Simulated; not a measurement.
# CrB2 (P6/mmm): further runs

One crystal, CrB2, is run at these levels: PBEsol; tasks: single point, equation of state.

All numbers are computed with an electronic-structure code; they aren't measurements. Logs are shortened: lines on timing, memory, paths and dates and some standing lists are left out, and cuts for length are marked.

### Step 1. The structure

It takes space group P6/mmm (No. 191, hexagonal). Conventional cell: a = 2.970 Å, b = 2.970 Å, c = 3.070 Å, α = 90.00°, β = 90.00°, γ = 120.00°. Cr (site symmetry 6/mmm) has 12 B at 2.30 Å as nearest neighbours. B (site symmetry -6m2) has 3 B at 1.71 Å as nearest neighbours.

### Step 2. Single point, PBEsol, collinear spin, ferromagnetic start, 7.35 Å³/atom (volume scaled by 0.94)

The input, input.yaml:

```yaml
crystal:
  lattice:
    - [2.9093707429, 0.0, 0.0]
    - [-1.4546853714, 2.5195889723, 0.0]
    - [0.0, 0.0, 3.0073293538]
  atoms:
    - { symbol: Cr, position: [0.0, 0.0, 0.0], spin: 3.0 }
    - { symbol: B, position: [0.6666666667, 0.3333333333, 0.5] }
    - { symbol: B, position: [0.3333333333, 0.6666666667, 0.5] }
hamiltonian:
  xc: pbesol
  pseudopotentials: { kind: paw }
magnetization:
  spin_polarized: true
kpoints:
  mp_grid: { grid: [10, 10, 9] }
scf:
  occupations: { method: fermi_dirac, width: 0.05 }
output:
  forces: true
  stress: true
  eigenvalues: true
```

Potentials or basis: built-in PAW.

The run is started by

```
$ dft run input.yaml --threads 2 --pin off --max-ram 5632MiB --backend cpu --events-out ev --progress --plain --runs-dir out
```

What it wrote:

```text
Warning: RAYON_NUM_THREADS=2 ignored (pool sized by the plan → 2); use --threads N
Engine: dft, x86_64-unknown-linux-gnu
Pseudopotentials: kind: paw
Pseudopotential: Cr, paw, valence charge 14, recommended cutoff 420 eV (normal), Cr.paw
Pseudopotential: B, paw, valence charge 3, recommended cutoff 420 eV (normal), B.paw
Functional definition: PBEsol
  exchange = pbesol_x
  correlation = pbesol_c
Crystal: 3 atoms, lattice volume = 22.045 Å³
Basis set: ecut = 420 eV, 407 PW (Γ), exchange–correlation on 40×40×48 points (8 copies of the dense FFT grid, shifted against one another)
Bands: 16, of which v1, the nominal top of the filled ones, is band 10 counted from 1 (9 counted from 0)
Symmetry: 24 space group operations
Space group: P6/mmm (ITA 191), of the structure as read, at distance tolerance 2.8e-5 Å
Magnetic group: BNS 191.233 (UNI 1463), of the structure as read, at distance tolerance 2.8e-5 Å
k-points: 70 of 900
Non-local potential: Cr, projectors of the file, l = 0: 3, l = 1: 2, l = 2: 3, l = 3: 1
Non-local potential: B, projectors of the file, l = 0: 2, l = 1: 2, l = 2: 1
PAW form: soft (Blöchl's): semilocal exchange-correlation on the pseudo side does not see the compensation charge
PAW frozen core: Cr, regenerated for the run's functional, and the local potential with it (the file was generated under x = pbe(κ = 0.804, μ = 0.2195149727645171), c = pbe(β = 0.06672455060314922))
PAW frozen core: B, regenerated for the run's functional, and the local potential with it (the file was generated under x = pbe(κ = 0.804, μ = 0.2195149727645171), c = pbe(β = 0.06672455060314922))
PAW one-centre angular grid: Cr, 590 points (default); XC on 64 Gauss nodes
PAW one-centre angular grid: B, 110 points (default); XC on 64 Gauss nodes
Initial density: superposition of atomic densities (chi_scale 0.1, normalization cell)
Starting moments: Σ|m| = 3 μB on 1 of 3 sites
Initial wavefunctions: pseudopotential atomic-orbital guess
Functional: x = pbesol(κ = 0.804, μ = 0.12345679012345678), c = pbesol(β = 0.046)
SCF iter   1: F=—  HF=-3662.422961 eV  |F-HF|=—  |Δ(HF+E_count)|=         —  Δρ=2.84e-1 (↑2.84e-1 ↓7.19e-2)  dr2=2.30e1  dr2_m=4.51e0  M=0.401 μB ∫|m|=0.415 μB  β_m=0.30  ethr=3.10e-3  ⟨swp⟩=4.2  Hψ=9753  notcnv=0
Mixer restart at iter 1: flushing history
preconditioner: auto → none  [metal: Δε(μ)=0.019 eV  Ē_g=11.603 eV  σ=0.050 eV  W_gap=0.10  n_scr=8 (ndim 8)  ℏωp=27.4 eV  f_vac=0.000  D(μ)=1.81/eV (n_scr^D=20)  sad-step TF]
SCF iter   2: F=—  HF=-3657.567046 eV  |F-HF|=—  |Δ(HF+E_count)|=    4.86e0  Δρ=1.49e-1 (↑1.49e-1 ↓5.55e-2)  dr2=6.36e0  dr2_m=1.61e0  M=0.615 μB ∫|m|=0.622 μB  β_m=0.46  ethr=3.10e-3  ⟨swp⟩=3.0  Hψ=6085  notcnv=0  defer=72
SCF iter   3: F=—  HF=-3655.162073 eV  |F-HF|=—  |Δ(HF+E_count)|=    2.40e0  Δρ=2.39e-2 (↑2.39e-2 ↓1.66e-2)  dr2=1.14e-1  dr2_m=1.79e-2  M=1.025 μB ∫|m|=1.056 μB  β_m=0.55  ethr=3.10e-3  ⟨swp⟩=3.1  Hψ=5237  notcnv=0  defer=61
SCF iter   4: F=—  HF=-3655.516905 eV  |F-HF|=—  |Δ(HF+E_count)|=   3.55e-1  Δρ=1.48e-2 (↑7.22e-3 ↓1.48e-2)  dr2=6.23e-2  dr2_m=1.21e-2  M=0.959 μB ∫|m|=1.000 μB  β_m=0.61  ethr=5.72e-4  ⟨swp⟩=2.1  Hψ=5384  notcnv=0  defer=69
SCF iter   5: F=—  HF=-3655.621689 eV  |F-HF|=—  |Δ(HF+E_count)|=   1.05e-1  Δρ=9.57e-3 (↑7.61e-3 ↓9.57e-3)  dr2=2.09e-3  dr2_m=1.46e-2  M=0.905 μB ∫|m|=0.938 μB  β_m=0.80  ethr=3.11e-4  ⟨swp⟩=3.0  Hψ=4222  notcnv=0  defer=70
SCF iter   6: F=—  HF=-3655.641985 eV  |F-HF|=—  |Δ(HF+E_count)|=   2.03e-2  Δρ=3.31e-3 (↑7.64e-4 ↓3.31e-3)  dr2=2.52e-3  dr2_m=6.74e-4  M=0.867 μB ∫|m|=0.891 μB  β_m=0.75  ethr=1.05e-5  ⟨swp⟩=2.1  Hψ=4922  notcnv=0  defer=73
SCF iter   7: F=—  HF=-3655.642081 eV  |F-HF|=—  |Δ(HF+E_count)|=   9.58e-5  Δρ=1.97e-3 (↑1.97e-3 ↓1.33e-3)  dr2=1.05e-4  dr2_m=5.46e-4  M=0.848 μB ∫|m|=0.867 μB  β_m=0.87  ethr=1.05e-5  ⟨swp⟩=2.4  Hψ=3675  notcnv=0  defer=74
SCF iter   8: F=—  HF=-3655.642011 eV  |F-HF|=—  |Δ(HF+E_count)|=   6.94e-5  Δρ=3.31e-4 (↑3.31e-4 ↓1.61e-4)  dr2=9.84e-6  dr2_m=9.74e-6  M=0.837 μB ∫|m|=0.854 μB  β_m=0.83  ethr=5.23e-7  ⟨swp⟩=1.6  Hψ=3020  notcnv=0  defer=74
SCF iter   9: F=—  HF=-3655.642014 eV  |F-HF|=—  |Δ(HF+E_count)|=   2.79e-6  Δρ=1.35e-4 (↑1.05e-4 ↓1.35e-4)  dr2=1.13e-5  dr2_m=3.22e-7  M=0.837 μB ∫|m|=0.854 μB  β_m=0.91  ethr=4.92e-8  ⟨swp⟩=2.3  Hψ=3617  notcnv=0  defer=74
SCF iter  10: F=—  HF=-3655.642014 eV  |F-HF|=—  |Δ(HF+E_count)|=   8.64e-8  Δρ=4.85e-5 (↑4.85e-5 ↓6.92e-6)  dr2=3.00e-7  dr2_m=1.28e-7  M=0.835 μB ∫|m|=0.852 μB  β_m=0.88  ethr=4.92e-8  ⟨swp⟩=2.2  Hψ=3067  notcnv=0  defer=74
SCF iter  11: F=—  HF=-3655.642014 eV  |F-HF|=—  |Δ(HF+E_count)|=   1.48e-8  Δρ=7.79e-6 (↑7.79e-6 ↓6.29e-6)  dr2=3.08e-8  dr2_m=3.57e-9  M=0.835 μB ∫|m|=0.852 μB  β_m=0.94  ethr=1.50e-9  ⟨swp⟩=2.4  Hψ=3599  notcnv=0  defer=74
SCF iter  12: F=-3655.642014 eV  HF=-3655.642014 eV  |F-HF|=1.83e-10  |Δ(HF+E_count)|=   4.49e-9  Δρ=7.30e-7 (↑7.30e-7 ↓6.68e-7)  dr2=2.22e-10  dr2_m=2.87e-11  M=0.835 μB ∫|m|=0.852 μB  ethr=1.54e-10  ⟨swp⟩=3.9  Hψ=8118  notcnv=0
SCF 1 converged in 12 iterations: F = -3655.642014 eV  dr2 = 2.22e-10
SCF converged after 12 iterations
Magnetization: 0.8350 μB (10.4175 up, 9.5825 down)
Absolute magnetization: 0.8518 μB (∫|ρ↑−ρ↓|, with the PAW one-centre terms)
Spin contamination: 0.0087 ħ² per cell (⟨S²⟩ above its minimum at these occupations)
Per-site moments (μB) at R_I (Å): [(0.7608994672767226, 0.9299553216654335), (-0.0015905828419253666, 0.692886967393308), (-0.0015905828419252677, 0.692886967393308)]
Free energy (F): -3655.642014 eV
Harris-Foulkes:  -3655.642014 eV  (|F-HF|=1.83e-10)
Internal energy: -3655.623817 eV  (E = F + TS)
E sigma→0 (E₀):  -3655.632915 eV
Entropy (-TS):   -0.018197 eV (-6.066 meV/atom)
Fermi energy:    17.642497 eV
--- Per-component energies (eV) ---
  E_band       = -118.980341
  E_kinetic    = 450.031632
  E_local      = -1412.027590  (includes V_loc(G=0)·N_el)
  E_nonlocal   = 103.999011
  E_hartree    = 621.738784
  E_xc         = -206.146175
  E_vxc        = -258.434893  (∫ρ·V_xc dr)
  E_paw        = -1319.391263  (= ΣΔE_a)
  E_vpaw       = -246.026207  (= ΣTr[D̂ρ^β])
  E_aug_tail   = 0.000370  (compensation charges beyond the density's cutoff)
  E_ewald      = -1894.018008
  E_core_change = 0.189421  (= ΣΔE_core)
  E_smearing   = -0.018197  (= −TS)
  E_closure    = 0.000000  (closes the sum)
  Σ components = -3655.642014   (vs F -3655.642014, Δ=0.00e0)
--- Forces (eV/Å), atoms counted from 1 ---
  atom   1  Cr    -0.00000000     0.00000000     0.00000000
  atom   2  B      0.00000000     0.00000000     0.00000000
  atom   3  B     -0.00000000    -0.00000000     0.00000000
  max |Σ_I F_I| component: 5.28e-30 eV/Å
--- Stress (GPa, compression-positive) ---
        8.153889      -0.000000       0.000000
        0.000000       8.153889      -0.000000
        0.000000      -0.000000      -2.151840
  P = ⅓ Tr σ = 4.7186 GPa (47.186 kbar)
--- Band table (eV; the first three rows and the last of 140) ---
  k-point 0 ↑: bands = ["-54.6231", "-26.1701", "-25.9904", "-25.9904", "2.3644", "13.5369", "13.5369", "13.6964", "14.6444", "17.2612", "17.2612", "19.9294", "19.9294", "22.9856", "22.9856", "25.3089"]
  k-point 1 ↑: bands = ["-54.6219", "-26.1851", "-25.9891", "-25.9891", "2.5461", "12.6688", "13.6807", "13.6807", "15.3299", "16.9715", "16.9715", "19.6648", "19.6648", "23.5074", "23.5074", "25.1583"]
  k-point 2 ↑: bands = ["-54.6190", "-26.2231", "-25.9859", "-25.9859", "3.0665", "11.0746", "14.1046", "14.1046", "16.1018", "16.3747", "16.3747", "18.9439", "18.9439", "24.7575", "24.7575", "24.8337"]
  k-point 69 ↓: bands = ["-53.7166", "-25.3900", "-25.3478", "-25.2261", "7.5979", "8.6295", "10.5921", "12.8742", "13.2718", "18.9281", "19.7033", "20.2231", "20.7157", "21.2486", "23.9025", "28.8822"]
```

Run time: 3.7 s. Hardware: 2 threads of Intel Xeon at 2.70GHz, shared host; peak memory 0.35 GiB.

Results:

```yaml
Free_energy: -3655.6420 eV
Pressure: 4.7 GPa
Band_gap_on_the_k_mesh: none (metal or under the smearing width)
Net_moment: 0.84 μB per cell
Absolute_moment: 0.85 μB per cell
Site_moments: Cr +0.76; B -0.00 μB
```

Caveat: a cell with one magnetic atom can't hold antiferromagnetic order, which such compounds often take; the PAW data sets come from PBE, with cores solved anew for the run's functional, which leaves a small shift of forces and pressure.

### Step 3. Single point, PBEsol, collinear spin, ferromagnetic start, 7.50 Å³/atom (volume scaled by 0.96)

input.yaml, as its differences from that of step 2:

```diff
@@ -2,5 +2,5 @@
   lattice:
-    - [2.9093707429, 0.0, 0.0]
-    - [-1.4546853714, 2.5195889723, 0.0]
-    - [0.0, 0.0, 3.0073293538]
+    - [2.9298599443, 0.0, 0.0]
+    - [-1.4649299722, 2.5373331413, 0.0]
+    - [0.0, 0.0, 3.0285084273]
   atoms:
```

Potentials or basis: built-in PAW.

The run is started by

```
$ dft run input.yaml --threads 2 --pin off --max-ram 5632MiB --backend cpu --events-out ev --progress --plain --runs-dir out
```

Run time: 4.7 s. Hardware: 2 threads of Intel Xeon at 2.70GHz, shared host; peak memory 0.36 GiB.

It converged, with:

| Quantity | Value |
| --- | --- |
| Free energy | -3655.6468 eV |
| Pressure | -1.3 GPa |
| Band gap on the k mesh | none (metal or under the smearing width) |
| Net moment | 0.92 μB per cell |
| Absolute moment | 0.96 μB per cell |
| Site moments | Cr +0.85; B -0.00 μB |

Caveat: a cell with one magnetic atom can't hold antiferromagnetic order, which such compounds often take; the PAW data sets come from PBE, with cores solved anew for the run's functional, which leaves a small shift of forces and pressure.

### Step 4. Single point, PBEsol, collinear spin, ferromagnetic start, 7.66 Å³/atom (volume scaled by 0.98)

input.yaml, as its differences from that of step 3:

```diff
@@ -2,5 +2,5 @@
   lattice:
-    - [2.9298599443, 0.0, 0.0]
-    - [-1.4649299722, 2.5373331413, 0.0]
-    - [0.0, 0.0, 3.0285084273]
+    - [2.9500665135, 0.0, 0.0]
+    - [-1.4750332567, 2.5548325435, 0.0]
+    - [0.0, 0.0, 3.0493953523]
   atoms:
```

The run is started by

```
$ dft run input.yaml --threads 2 --pin off --max-ram 5632MiB --backend cpu --events-out ev --progress --plain --runs-dir out
```

Run time: 4 s. Hardware: 2 threads of Intel Xeon at 2.70GHz, shared host; peak memory 0.36 GiB.

It converged, with:

| Quantity | Value |
| --- | --- |
| Free energy | -3655.6349 eV |
| Pressure | -6.6 GPa |
| Band gap on the k mesh | none (metal or under the smearing width) |
| Net moment | 1.03 μB per cell |
| Absolute moment | 1.09 μB per cell |
| Site moments | Cr +0.96; B -0.01 μB |

Caveat: a cell with one magnetic atom can't hold antiferromagnetic order, which such compounds often take; the PAW data sets come from PBE, with cores solved anew for the run's functional, which leaves a small shift of forces and pressure.

### Step 5. Single point, PBEsol, collinear spin, ferromagnetic start, 7.82 Å³/atom

input.yaml, as its differences from that of step 4:

```diff
@@ -2,5 +2,5 @@
   lattice:
-    - [2.9500665135, 0.0, 0.0]
-    - [-1.4750332567, 2.5548325435, 0.0]
-    - [0.0, 0.0, 3.0493953523]
+    - [2.97, 0.0, 0.0]
+    - [-1.485, 2.5720954492, 0.0]
+    - [0.0, 0.0, 3.07]
   atoms:
@@ -22 +22,5 @@
   eigenvalues: true
+  write_density: true
+  write_potential: true
+  elf: true
+  volumetric_format: npy
```

The run is started by

```
$ dft run input.yaml --threads 2 --pin off --max-ram 5632MiB --backend cpu --events-out ev --progress --plain --runs-dir out
```

It took 4.8 s on 2 threads of Intel Xeon at 2.70GHz, shared host; peak memory 0.36 GiB.

The run converged. Its results:

```yaml
Free_energy: -3655.6086 eV
Pressure: -11.3 GPa
Band_gap_on_the_k_mesh: none (metal or under the smearing width)
Net_moment: 1.15 μB per cell
Absolute_moment: 1.22 μB per cell
Site_moments: Cr +1.08; B -0.01 μB
```

Caveat: a cell with one magnetic atom can't hold antiferromagnetic order, which such compounds often take; the PAW data sets come from PBE, with cores solved anew for the run's functional, which leaves a small shift of forces and pressure.

### Step 6. Single point, PBEsol, collinear spin, ferromagnetic start, 7.97 Å³/atom (volume scaled by 1.02)

input.yaml, as its differences from that of step 5:

```diff
@@ -2,5 +2,5 @@
   lattice:
-    - [2.97, 0.0, 0.0]
-    - [-1.485, 2.5720954492, 0.0]
-    - [0.0, 0.0, 3.07]
+    - [2.9896694474, 0.0, 0.0]
+    - [-1.4948347237, 2.5891296903, 0.0]
+    - [0.0, 0.0, 3.0903317183]
   atoms:
@@ -22,5 +22 @@
   eigenvalues: true
-  write_density: true
-  write_potential: true
-  elf: true
-  volumetric_format: npy
```

Potentials or basis: built-in PAW.

The run is started by

```
$ dft run input.yaml --threads 2 --pin off --max-ram 5632MiB --backend cpu --events-out ev --progress --plain --runs-dir out
```

Run time: 4.4 s. Hardware: 2 threads of Intel Xeon at 2.70GHz, shared host; peak memory 0.36 GiB.

Results (log left out):

* Free energy: -3655.5691 eV
* Pressure: -15.6 GPa
* Band gap on the k mesh: none (metal or under the smearing width)
* Net moment: 1.25 μB per cell
* Absolute moment: 1.34 μB per cell
* Site moments: Cr +1.19; B -0.01 μB

Caveat: a cell with one magnetic atom can't hold antiferromagnetic order, which such compounds often take; the PAW data sets come from PBE, with cores solved anew for the run's functional, which leaves a small shift of forces and pressure.

### Step 7. Single point, PBEsol, collinear spin, ferromagnetic start, 8.13 Å³/atom (volume scaled by 1.04)

input.yaml, as its differences from that of step 6:

```diff
@@ -2,5 +2,5 @@
   lattice:
-    - [2.9896694474, 0.0, 0.0]
-    - [-1.4948347237, 2.5891296903, 0.0]
-    - [0.0, 0.0, 3.0903317183]
+    - [3.0090834293, 0.0, 0.0]
+    - [-1.5045417147, 2.6059426919, 0.0]
+    - [0.0, 0.0, 3.1103993697]
   atoms:
```

The run is started by

```
$ dft run input.yaml --threads 2 --pin off --max-ram 5632MiB --backend cpu --events-out ev --progress --plain --runs-dir out
```

It took 5.7 s on 2 threads of Intel Xeon at 2.70GHz, shared host; peak memory 0.37 GiB.

The run converged. Its results:

| Item | Value |
| --- | --- |
| Free energy | -3655.5178 eV |
| Pressure | -19.4 GPa |
| Band gap on the k mesh | none (metal or under the smearing width) |
| Net moment | 1.34 μB per cell |
| Absolute moment | 1.45 μB per cell |
| Site moments | Cr +1.28; B -0.02 μB |

Caveat: a cell with one magnetic atom can't hold antiferromagnetic order, which such compounds often take; the PAW data sets come from PBE, with cores solved anew for the run's functional, which leaves a small shift of forces and pressure.

### Step 8. Single point, PBEsol, collinear spin, ferromagnetic start, 8.29 Å³/atom (volume scaled by 1.06)

input.yaml, as its differences from that of step 7:

```diff
@@ -2,5 +2,5 @@
   lattice:
-    - [3.0090834293, 0.0, 0.0]
-    - [-1.5045417147, 2.6059426919, 0.0]
-    - [0.0, 0.0, 3.1103993697]
+    - [3.0282500826, 0.0, 0.0]
+    - [-1.5141250413, 2.6225415005, 0.0]
+    - [0.0, 0.0, 3.1302113648]
   atoms:
```

The run is started by

```
$ dft run input.yaml --threads 2 --pin off --max-ram 5632MiB --backend cpu --events-out ev --progress --plain --runs-dir out
```

Wall time 4 s (2 threads of Intel Xeon at 2.70GHz, shared host); peak memory 0.36 GiB.

It converged, with:

```yaml
Free_energy: -3655.4561 eV
Pressure: -22.6 GPa
Band_gap_on_the_k_mesh: none (metal or under the smearing width)
Net_moment: 1.44 μB per cell
Absolute_moment: 1.58 μB per cell
Site_moments: Cr +1.39; B -0.02 μB
```

Caveat: a cell with one magnetic atom can't hold antiferromagnetic order, which such compounds often take; the PAW data sets come from PBE, with cores solved anew for the run's functional, which leaves a small shift of forces and pressure.

### Step 9. Equation of state, PBEsol, collinear spin, ferromagnetic start

Potentials or basis: built-in PAW.

No new run: the results of the series are fitted here.

Results:

```yaml
Equilibrium_volume: 7.47 Å³/atom
Bulk_modulus_at_fixed_shape_and_positions: 275 GPa
Pressure_derivative_of_the_bulk_modulus: 4.4
```

Energy against volume, from the lowest point:
```csv
volume (Å³/atom),energy (meV/atom)
7.348,1.59
7.505,0.00
7.661,3.95
7.817,12.74
7.974,25.89
8.130,42.99
8.286,63.57
```

Caveat: the cell was scaled at fixed shape and fractional positions, which overstates the stiffness of a crystal with free parameters, most of all of layers and chains.
